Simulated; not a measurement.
From input file to script: Ca3SnN, space group Pm-3m.

```yaml
crystal:
  lattice:
    - [5.896994, 0.0, 0.0]
    - [0.0, 5.896994, 0.0]
    - [0.0, 0.0, 5.896994]
  atoms:
    - { symbol: Ca, position: [0.5, 0.0, 0.0] }
    - { symbol: Ca, position: [0.0, 0.5, 0.0] }
    - { symbol: Ca, position: [0.0, 0.0, 0.5] }
    - { symbol: Sn, position: [0.0, 0.0, 0.0] }
    - { symbol: "N", position: [0.5, 0.5, 0.5] }
kpoints:
  mp_grid:
    kspacing: 0.2631578947368421
hamiltonian:
  xc: pbe
scf:
  occupations:
    method: cold
    width: 0.1
```

Script `robust.py`:
```python
import dft as az
from ase import Atoms

atoms = Atoms(
    ["Ca", "Ca", "Ca", "Sn", "N"],
    scaled_positions=[
        [0.5, 0.0, 0.0],
        [0.0, 0.5, 0.0],
        [0.0, 0.0, 0.5],
        [0.0, 0.0, 0.0],
        [0.5, 0.5, 0.5],
    ],
    cell=[
        [5.896994, 0.0, 0.0],
        [0.0, 5.896994, 0.0],
        [0.0, 0.0, 5.896994],
    ],
    pbc=True,
)
xtal = az.Crystal.from_ase(atoms)

job = (
    xtal.calculation()
    .kpoints(density=3.8)
    .occupations("Marzari-Vanderbilt", width=0.1)
    .functional("pbe")
)

token = az.CancelToken()


def watch(event):
    if event["event"] == "scf_iter":
        row = event["data"]
        print(f"iteration {row['iter']:2d}  Harris-Foulkes {row['harris_foulkes_ev']:.5f} eV  residual {row['dr2_ev']:.2e} eV")
        if row["dr2_ev"] < 1e-3:
            token.cancel()


try:
    job.session().plan().execute(on_event=watch, cancel=token)
    print("finished before the stop was seen")
except az.CancelledError:
    print("stopped by the token")
```

```console
$ python robust.py
DeckWarning: basis.ecutwfc = 420 eV, auto-derived from the records' recommended cutoffs: set by Ca (normal level)
iteration  1  Harris-Foulkes -11854.69806 eV  residual 3.12e-01 eV
iteration  2  Harris-Foulkes -11854.67648 eV  residual 9.70e-02 eV
iteration  3  Harris-Foulkes -11854.67013 eV  residual 1.53e-02 eV
iteration  4  Harris-Foulkes -11854.67075 eV  residual 1.59e-02 eV
iteration  5  Harris-Foulkes -11854.67005 eV  residual 7.73e-03 eV
iteration  6  Harris-Foulkes -11854.66953 eV  residual 9.13e-04 eV
stopped by the token
```
(Warnings from the package without file and line.)

Total energies depend on the potentials; only differences at equal settings carry meaning. A total without «per atom» is that of the cell as typed. The structure comes from a database of computed cells and needn't be a stable or known phase. Finished in 3.2 s on 1 thread of Arm Neoverse V1, on a shared host, peak memory 0.45 GiB.

(Lines on the test bed's own set-up are left out of the output.)
